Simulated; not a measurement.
Crystal: IrO2.

```
Ir O
1.0
     4.90337    0.00000    0.00000
     0.00000    4.90337    0.00000
     0.00000    0.00000    4.90337
Ir O
4 8
Direct
  0.00000 0.00000 0.00000
  0.00000 0.50000 0.50000
  0.50000 0.00000 0.50000
  0.50000 0.50000 0.00000
  0.34987 0.34987 0.34987
  0.65013 0.84987 0.15013
  0.15013 0.65013 0.84987
  0.84987 0.15013 0.65013
  0.65013 0.65013 0.65013
  0.34987 0.15013 0.84987
  0.84987 0.34987 0.15013
  0.15013 0.84987 0.34987
```

Measurements of this composition are mostly on another form, of space group No. 136.

* Program: an electronic-structure code
* Task: relaxation of cell and atoms
* Functional: PBEsol
* Dispersion: D4
* Potentials or basis: built-in PAW
* Cutoff: 420 eV (not typed: the program's choice for these potentials)
* k mesh: 6 × 6 × 6
* Occupations: fermi-dirac, width 0.05 eV
* Spin: no spin polarisation

At the start: volume 9.82 Å³/atom.

Question: Where does the relaxation end?

Answer: It ends after 6 steps and the volume is 9.49 Å³/atom (-3.4 %); space group Pa-3 (No. 205, to 0.05 Å).

Step by step:
| step | energy change (eV) | largest force (eV/Å) | volume (Å³) |
| --- | --- | --- | --- |
| 1 | 0.0000 | 0.0846 | 117.89 |
| 2 | -0.1594 | 0.0243 | 113.85 |
| 3 | -0.1590 | 0.0023 | 114.03 |
| 4 | -0.1402 | 0.0021 | 114.03 |
| 5 | -0.1409 | 0.0002 | 113.93 |
| 6 | -0.1405 | 0.0002 | 113.93 |

Final structure:
```
Ir O
1.0
     4.84784    0.00000    0.00000
     0.00000    4.84784    0.00000
     0.00000    0.00000    4.84784
Ir O
4 8
Cartesian
  0.0000 0.0000 0.0000
  0.0000 2.4239 2.4239
  2.4239 0.0000 2.4239
  2.4239 2.4239 0.0000
  1.6949 1.6949 1.6949
  3.1530 4.1188 0.7291
  0.7291 3.1530 4.1188
  4.1188 0.7291 3.1530
  3.1530 3.1530 3.1530
  1.6949 0.7291 4.1188
  4.1188 1.6949 0.7291
  0.7291 4.1188 1.6949
```

Caveat: the plane-wave basis is chosen anew once the cell has moved, so the energies of steps on either side of that aren't comparable; the pressure holds a Pulay correction of +0.9 GPa for the finite cutoff; pairwise dispersion overbinds metals, which lowers pressure and volume; the PAW data sets come from PBE, with cores solved anew for the run's functional, which leaves a small shift of forces and pressure.

A run of the PBEsol+D4 cell relaxation behind this (12 atoms in its input) took 25 s of wall time on 4 threads of Arm Neoverse V1, with a peak memory of 0.58 GiB. Command: `dft run input.yaml --threads 4 --pin off --max-ram 11264MiB --backend cpu --events-out ev --progress --plain --runs-dir out`. The host was shared, so the time is rough. The program was a development build.
